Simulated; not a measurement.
Cell and atoms are relaxed with the symmetry kept. Start:

```
CELL_PARAMETERS angstrom
0.00000 3.56666 3.56666
3.56666 0.00000 3.56666
3.56666 3.56666 0.00000
ATOMIC_POSITIONS crystal
Ta 0.50000 0.50000 0.50000
Ta 0.75000 0.75000 0.75000
V 0.12500 0.12500 0.12500
V 0.62500 0.12500 0.12500
V 0.12500 0.12500 0.62500
V 0.12500 0.62500 0.12500
```

Level of theory: DFT PBE+D3(BJ), scalar-relativistic, plane waves, PAW.

Settings: cutoff 420 eV, Γ-centred mesh 8×8×8 on the computed 6-atom cell, Gaussian smearing of 0.10 eV; no spin polarisation.

Question: What does it relax to?

Answer: The volume decreases by 0.56 Å³/atom to 14.57 Å³/atom, and the energy falls by 13.2 meV/atom. Final structure:
```xyz
6
Lattice="0.0000 3.5223 3.5223 3.5223 0.0000 3.5223 3.5223 3.5223 0.0000" Properties=species:S:1:pos:R:3 pbc="T T T"
Ta    3.5223    3.5223    3.5223
Ta    5.2835    5.2835    5.2835
V     0.8806    0.8806    0.8806
V     0.8806    2.6417    2.6417
V     2.6417    2.6417    0.8806
V     2.6417    0.8806    2.6417
```

Course of the relaxation (steps run on the plane waves of an earlier cell, and the basis is chosen afresh near the end, so energy and pressure can step there; trial steps that raised the energy were taken back; energies are free energies):

```
step E − E_final (meV/atom) P (GPa) V (Å³/atom)
   1                    13.2    -7.33        15.12
   2                     6.3     5.84        14.19
   3                    -0.3    -0.31        14.59
   4                    -0.3    -0.01        14.57
   5                     0.0    -0.01        14.57
```

Spin–orbit coupling is left out, which can shift energies with elements as heavy as these.

Run time: the PBE+D3(BJ) cell relaxation behind this (6 atoms in its input) took 36 s on one thread (processor not recorded). The program was a development build.
